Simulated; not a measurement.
**ZnHgTe₂ at several levels of theory**

One geometry, relaxed with PBE, and single points on it; plane waves with PAW potentials, scalar-relativistic unless the row names spin-orbit coupling. No spin polarisation. Meshes are on the primitive cell of 4 atoms. Gaps are the least over mesh and band path; pressure is positive in compression. Smearing is Gaussian, 0.10 eV.

```cif
data_structure
_symmetry_space_group_name_H-M 'P-4m2'
_symmetry_Int_Tables_number 115
_cell_length_a 4.5205
_cell_length_b 4.5205
_cell_length_c 6.4523
_cell_angle_alpha 90.000
_cell_angle_beta 90.000
_cell_angle_gamma 90.000
_cell_volume 131.85
loop_
_atom_site_label
_atom_site_type_symbol
_atom_site_symmetry_multiplicity
_atom_site_Wyckoff_symbol
_atom_site_fract_x
_atom_site_fract_y
_atom_site_fract_z
_atom_site_occupancy
Zn1 Zn 1 c 0.50000 0.50000 0.50000 1
Hg1 Hg 1 a 0.00000 0.00000 0.00000 1
Te1 Te 2 g 0.00000 0.50000 0.27161 1
```

```csv
level,cutoff (eV),k mesh,gap (eV),pressure (GPa),rough cost with bands (core-min)
PBE,420,10×10×8,0,0.0,3
```

Q: What do r2SCAN, LDA give on the same cell?

A:
```tsv
level	cutoff (eV)	k mesh	gap (eV)	pressure (GPa)	rough cost with bands (core-min)
r2SCAN	500	10×10×8	0.35	-1.4	6
LDA	420	10×10×8	0	-3.9	3
```

Spin-orbit coupling is left out except in a row that names it, which matters for the bands of heavy elements.